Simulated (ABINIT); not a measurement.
# SnS2 (Berndtite-2T) (P-3m1) in ABINIT: settings compared, part 2 of 2

ABINIT 10.8.3 (patched build). The steps go on from the part before.

### 4 Band structure, PBE

run.abi reads:

```
ndtset 2

pp_dirpath "./"
pseudos "Sn.GGA_PBE-JTH.xml, S.GGA_PBE-JTH.xml"

acell 6.8767133675 6.8767133676 11.0889128993
rprim
     1.0000000000     0.0000000000     0.0000000000
    -0.5000000000     0.8660254038     0.0000000000
     0.0000000000     0.0000000000     1.0000000000
ntypat 2
znucl 50 16
natom 3
typat 1 2 2
xred
     0.0000000000     0.0000000000     0.0000000000
     0.6666666667     0.3333333333     0.7500000000
     0.3333333333     0.6666666667     0.2500000000

ecut 20.0
pawecutdg 40.0

ixc 11

occopt 3
tsmear 0.05 eV

nstep 100

iomode 3
prtwf 0
prteig 0
prtebands 0
prtden1 1

kptopt1 1
ngkpt1 8 8 5
nshiftk1 1
shiftk1 0.0 0.0 0.0
nband1 17
tolvrs1 1.0e-9

iscf2 -2
getden2 1
nband2 21
nbdbuf2 2
tolwfr2 1.0e-12
kptopt2 -7
ndivsm2 6
prteig2 1
kptbounds2
     0.0000000000     0.0000000000     0.0000000000
     0.5000000000     0.0000000000     0.0000000000
     0.3333333333     0.3333333333     0.0000000000
     0.0000000000     0.0000000000     0.0000000000
     0.0000000000     0.0000000000     0.5000000000
     0.5000000000     0.0000000000     0.5000000000
     0.3333333333     0.3333333333     0.5000000000
     0.0000000000     0.0000000000     0.5000000000
```

Potentials or basis: JTH PAW PBE v2.0.

Started as:

```console
$ abinit run.abi > log 2>&1
```

The run converged. Its results:

* Free energy: -2459.9078 eV
* Largest force: 0.246 eV/Å
* Band gap on the k mesh: 1.46 eV, indirect (least direct gap 1.94 eV)
* Valence electrons inside the program's atomic spheres: Sn 11.92; S 3.56

Forces in eV/Å, atoms in the order of the input:
```
Sn   0.000  0.000  0.000
S    0.000  0.000 -0.246
S    0.000  0.000  0.246
```

Levels at the corners of the path, in eV from the valence-band top:
```
point  band 11  band 12  band 13  band 14  band 15  band 16
    Γ    -0.38    -0.38    -0.01     1.96     3.64     5.43
    M    -2.59    -1.05    -0.30     1.72     4.46     5.92
    K    -3.25    -1.43    -1.43     2.03     6.97     6.97
    Γ    -0.38    -0.38    -0.01     1.96     3.64     5.43
    A    -0.76    -0.24    -0.24     3.13     3.72     5.16
    L    -1.84    -0.75    -0.66     1.49     4.67     5.52
    H    -3.63    -0.36    -0.36     3.07     5.35     5.35
    A    -0.76    -0.24    -0.24     3.13     3.72     5.16
```

Caveat: the cutoff is too short for stress, so the log's stress isn't used; spin-orbit coupling is left out, which moves the levels of the heavy elements; an odd mesh through Γ misses points on the zone boundary, where band edges often lie; this functional lacks dispersion, which binds the layers, so the pressure and a relaxed spacing across them are unreliable.

### 5 Band structure, LDA

run.abi reads:

```
# Datasets: ground state, then fixed potential
ndtset 2

# Pseudopotentials
pp_dirpath "./"
pseudos "Sn.LDA_PW-JTH_sp.xml, S.LDA_PW-JTH.xml"

# Structure
acell 3*1.0
rprim
     6.8767133675     0.0000000000     0.0000000000
    -3.4383566838     5.9554084709     0.0000000000
     0.0000000000     0.0000000000    11.0889128993
ntypat 2
znucl 50 16
natom 3
typat 1 2 2
xcart
     0.0000000000     0.0000000000     0.0000000000
     3.4383566841     1.9851361568     8.3166846745
    -0.0000000003     3.9702723141     2.7722282248

# Plane-wave basis
ecut 20.0
pawecutdg 40.0

# Exchange and correlation
ixc 7

# Bands and occupations
occopt 3
tsmear 0.05 eV

# SCF cycle
nstep 100

# Output
iomode 3
prtwf 0
prteig 0
prtebands 0
enunit 1
prtden1 1

# Dataset 1
kptopt1 1
ngkpt1 8 8 5
nshiftk1 1
shiftk1 0.0 0.0 0.0
nband1 12
tolvrs1 1.0e-9

# Dataset 2: bands along G-M-K-G-A-L-H-A
iscf2 -2
getden2 1
nband2 16
nbdbuf2 2
tolwfr2 1.0e-12
kptopt2 -7
ndivsm2 8
prteig2 1
kptbounds2
     0.0000000000     0.0000000000     0.0000000000
     0.5000000000     0.0000000000     0.0000000000
     0.3333333333     0.3333333333     0.0000000000
     0.0000000000     0.0000000000     0.0000000000
     0.0000000000     0.0000000000     0.5000000000
     0.5000000000     0.0000000000     0.5000000000
     0.3333333333     0.3333333333     0.5000000000
     0.0000000000     0.0000000000     0.5000000000
```

Potentials or basis: JTH PAW LDA v2.0 sp.

Started as:

```console
$ abinit run.abi > log 2>&1
```

Results (log left out):

```
Free energy                                           : -665.4571 eV
Pressure                                              : -0.1 GPa
Largest force                                         : 0.096 eV/Å
Band gap on the k mesh                                : 1.22 eV, indirect (least direct gap 1.66 eV)
Band gap along the path                               : 1.26 eV, indirect (least direct gap 1.66 eV)
Valence electrons inside the program's atomic spheres : Sn 2.59; S 3.54
```

Forces in eV/Å, atoms in the order of the input:
```
Sn   0.000  0.000  0.000
S    0.000  0.000 -0.096
S    0.000  0.000  0.096
```

Stress tensor (GPa, compression positive):
```
-0.02  0.00  0.00
 0.00 -0.02  0.00
 0.00  0.00 -0.16
```

Levels at the corners of the path, in eV from the valence-band top:
```csv
point,band 4,band 5,band 6,band 7,band 8,band 9,band 10,band 11,band 12,band 13
Γ,-0.68,-0.68,-0.45,-0.45,-0.01,1.66,3.44,5.22,5.22,8.71
M,-4.53,-2.86,-2.66,-1.18,-0.37,1.50,4.25,5.68,5.91,7.45
K,-3.72,-3.72,-3.36,-1.53,-1.53,1.79,6.83,6.83,7.55,7.66
Γ,-0.68,-0.68,-0.45,-0.45,-0.01,1.66,3.44,5.22,5.22,8.71
A,-2.05,-0.77,-0.77,-0.30,-0.30,2.89,3.50,4.95,4.95,8.51
L,-5.01,-2.49,-1.89,-0.85,-0.74,1.26,4.50,5.29,6.18,6.76
H,-4.25,-4.25,-3.75,-0.41,-0.41,2.89,5.13,5.13,6.83,8.36
A,-2.05,-0.77,-0.77,-0.30,-0.30,2.89,3.50,4.95,4.95,8.51
```

Caveat: spin-orbit coupling is left out, which moves the levels of the heavy elements; this set keeps more shells in the core, which shifts pressures and gaps.

### 6 Band structure, AM05

run.abi reads:

```
# Datasets: ground state, then fixed potential
ndtset 2

# Pseudopotentials
pp_dirpath "./"
pseudos "Sn.GGA_PBE-JTH.xml, S.GGA_PBE-JTH.xml"

# Structure
acell 6.8767133675 6.8767133676 11.0889128993
rprim
     1.0000000000     0.0000000000     0.0000000000
    -0.5000000000     0.8660254038     0.0000000000
     0.0000000000     0.0000000000     1.0000000000
ntypat 2
znucl 50 16
natom 3
typat 1 2 2
xred
     0.0000000000     0.0000000000     0.0000000000
     0.6666666667     0.3333333333     0.7500000000
     0.3333333333     0.6666666667     0.2500000000

# Plane-wave basis
ecut 544.227725 eV
pawecutdg 40.0

# Exchange and correlation
ixc -120135

# Bands and occupations
occopt 3
tsmear 0.05 eV

# SCF cycle
nstep 100

# Output
iomode 3
prtwf 0
prteig 0
prtebands 0
prtden1 1

# Dataset 1
kptopt1 1
ngkpt1 8 8 5
nshiftk1 1
shiftk1 0.0 0.0 0.0
nband1 17
tolvrs1 1.0e-9

# Dataset 2: bands along G-M-K-G-A-L-H-A
iscf2 -2
getden2 1
nband2 21
nbdbuf2 2
tolwfr2 1.0e-12
kptopt2 -7
ndivsm2 6
prteig2 1
prtvol2 -3
kptbounds2
     0.0000000000     0.0000000000     0.0000000000
     0.5000000000     0.0000000000     0.0000000000
     0.3333333333     0.3333333333     0.0000000000
     0.0000000000     0.0000000000     0.0000000000
     0.0000000000     0.0000000000     0.5000000000
     0.5000000000     0.0000000000     0.5000000000
     0.3333333333     0.3333333333     0.5000000000
     0.0000000000     0.0000000000     0.5000000000
```

Potentials or basis: JTH PAW PBE v2.0.

Started as:

```console
$ abinit run.abi > log 2>&1
```

It converged, with:

```
Free energy                                           : -2457.7585 eV
Largest force                                         : 0.004 eV/Å
Band gap on the k mesh                                : 1.41 eV, indirect (least direct gap 1.89 eV)
Valence electrons inside the program's atomic spheres : Sn 11.94; S 3.55
```

Forces on the atoms (eV/Å):
```
Sn   0.000  0.000  0.000
S    0.000  0.000 -0.004
S    0.000  0.000  0.004
```

Levels at the corners of the path, in eV from the valence-band top:
| point | band 11 | band 12 | band 13 | band 14 | band 15 | band 16 |
| --- | --- | --- | --- | --- | --- | --- |
| Γ | -0.38 | -0.38 | -0.01 | 1.93 | 3.55 | 5.35 |
| M | -2.62 | -1.07 | -0.30 | 1.67 | 4.39 | 5.85 |
| K | -3.29 | -1.45 | -1.45 | 1.99 | 6.91 | 6.91 |
| Γ | -0.38 | -0.38 | -0.01 | 1.93 | 3.55 | 5.35 |
| A | -0.76 | -0.24 | -0.24 | 3.09 | 3.64 | 5.09 |
| L | -1.86 | -0.76 | -0.66 | 1.44 | 4.62 | 5.45 |
| H | -3.67 | -0.37 | -0.37 | 3.03 | 5.28 | 5.28 |
| A | -0.76 | -0.24 | -0.24 | 3.09 | 3.64 | 5.09 |

Caveat: the cutoff is too short for stress, so the log's stress isn't used; the PAW data sets were made with another functional, which shifts forces and pressure a little; spin-orbit coupling is left out, which moves the levels of the heavy elements; an odd mesh through Γ misses points on the zone boundary, where band edges often lie; this functional lacks dispersion, which binds the layers, so the pressure and a relaxed spacing across them are unreliable.

### 7 Overview

```csv
level,potentials or basis,gap on the mesh (eV),largest force (eV/Å)
LDA,JTH PAW LDA v2.0,1.28,-
AM05,JTH PAW PBE v2.0 sp,1.36,0.10
PBE,JTH PAW PBE v2.0,1.46,0.25
LDA,JTH PAW LDA v2.0 sp,1.22,0.10
AM05,JTH PAW PBE v2.0,1.41,-
```

Alike in all rows: task band structure; no spin polarisation; cell as given; k mesh 8 × 8 × 5; cutoff (eV) 544; smearing fermi-dirac 0.05 eV.

Caveats: spin-orbit coupling is left out, which moves the levels of the heavy elements; an odd mesh through Γ misses points on the zone boundary, where band edges often lie (some runs); this functional lacks dispersion, which binds the layers, so the pressure and a relaxed spacing across them are unreliable (some runs); the PAW data sets were made with another functional, which shifts forces and pressure a little (some runs); this set keeps more shells in the core, which shifts pressures and gaps (some runs).

Total energies depend on the potentials used, so only differences within one code and one set of settings carry meaning.
